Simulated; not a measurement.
**In2O3 with Hf replacing In: Gradients around a point defect**

Defect: Hf replacing In, cell charge +1, 40 atoms; a supercell of In2O3 (corundum type, R-3c) built from an entry of the Crystallography Open Database (COD), with the ions relaxed around the defect (PBE).

Space group R3:H (No. 146); a = 10.9740, c = 14.5100 Å, γ = 120.00°.

| site | Wyckoff | site symmetry | x | y | z |
| --- | --- | --- | --- | --- | --- |
| Hf | 3a | 3. | 0.0000 | 0.0000 | 0.3550 |
| In2 | 9b | 1 | 0.1653 | 0.8337 | 0.6915 |
| In5 | 3a | 3. | 0.0000 | 0.0000 | 0.1371 |
| In6 | 9b | 1 | 0.1664 | 0.8333 | 0.4762 |
| In9 | 3a | 3. | 0.0000 | 0.0000 | 0.6418 |
| In10 | 9b | 1 | 0.8320 | 0.1683 | 0.3079 |
| In13 | 3a | 3. | 0.0000 | 0.0000 | 0.8569 |
| In14 | 9b | 1 | 0.8316 | 0.1663 | 0.5251 |
| O17 | 9b | 1 | 0.8144 | 0.9820 | 0.5834 |
| O18 | 9b | 1 | 0.3131 | 0.4812 | 0.5840 |
| O19 | 9b | 1 | 0.1448 | 0.1436 | 0.2518 |
| O20 | 9b | 1 | 0.3147 | 0.9829 | 0.5833 |
| O29 | 9b | 1 | 0.1750 | 0.0161 | 0.4155 |
| O30 | 9b | 1 | 0.6858 | 0.5213 | 0.4174 |
| O31 | 9b | 1 | 0.8523 | 0.8509 | 0.7499 |
| O32 | 9b | 1 | 0.6871 | 0.0203 | 0.4170 |

One atom of each set is listed; the run and its k-mesh use a cell of 40 atoms with edges of 7.97, 7.97, 7.97 Å.

Computed with an electronic-structure code: DFT, PBE, plane waves and PAW, scalar-relativistic, 420 eV cutoff, Γ-centred 3×3×3 k-points, Fermi–Dirac smearing 0.01 eV, cell charge +1.

V_zz is the principal component of the electric field gradient with the largest magnitude, η = (V_xx − V_yy)/V_zz and C_Q = eQV_zz/h.

Moments used: Q(177Hf) = 3365 mb; Q(17O) = -25.58 mb; Q(115In) = 772.0 mb.

The last gradient column comes from a run on the pure host: its own cell of 10 atoms at the same lattice, PBE, 6×6×6 k-points, ions relaxed with PBE. Small differences can come from the two k-meshes. Its pressure is 8 GPa.

**Question.** List the sites by distance from the defect with their parameters.

**Answer.** The run is not spin-polarised.

```csv
site,atoms alike,distance (Å),V_zz (10²¹ V/m²),η,C_Q (MHz),V_zz (η) in the pure host
Hf,1,0.00,11.36,0.00,925,In 4.81 (0.00)
O29,3,2.04,3.51,0.63,-2.17,-4.41 (0.56)
O19,3,2.18,-4.47,0.50,2.76,-4.41 (0.56)
In5,1,3.16,6.83,0.00,128,4.81 (0.00)
In10,3,3.27,5.47,0.37,102,4.81 (0.00)
In6,3,3.62,4.40,0.81,82.2,4.81 (0.00)
O32,3,3.66,-4.20,0.50,2.60,-4.41 (0.56)
O17,3,3.84,-4.45,0.62,2.75,-4.41 (0.56)
In14,3,3.94,6.90,0.44,129,4.81 (0.00)
O18,3,5.13,-4.35,0.54,2.69,-4.41 (0.56)
In13,1,6.77,4.15,0.00,77.5,4.81 (0.00)
```

The nearest sites are listed, then the nearest (where missing) and the farthest of each element: 11 of 16 sites, with |V_zz| up to 4.95 on the others.

Against the pure host, among the host's own atoms, the gradient tensor moves most on In14 at 3.94 Å, by 5.17 along its most changed direction (V_zz from 4.81 to 6.90); on In13, the farthest listed (6.77 Å), it moves by 0.66. On O29 the largest value lies along another axis than in the host, so the two V_zz can't be compared directly.

The impurity has 6 O at 2.04–2.18 Å.

The defect repeats with the cell of 40 atoms, so it feels its images. In14, O18 and In13 lie about as near to a second image as to the first, so V_zz and η there (zeros too) aren't those beside a lone defect. The relaxation keeps the site symmetry 3 of the start, so the impurity can move only along its axis; a start off the site could end lower. A uniform background compensates the cell's charge. Without spin–orbit coupling the gradients at and beside Hf can be off by some per cent, at some sites by more. The cell keeps the host's lattice, and with the defect in it the PBE pressure is 8 GPa (in a charged cell this depends on the convention for the mean potential).

The relaxation (5 steps) took 7.7 min of wall time (7.6 min of CPU time) and 1.4 GiB at its peak, on 1 thread of Intel Xeon Platinum 8259CL CPU @ 2.50GHz (Skylake/Cascade Lake) (x86_64; 16 cores open to the job, memory cap 3.0 GiB, no GPU), a shared host with a load of 0.5 a core.
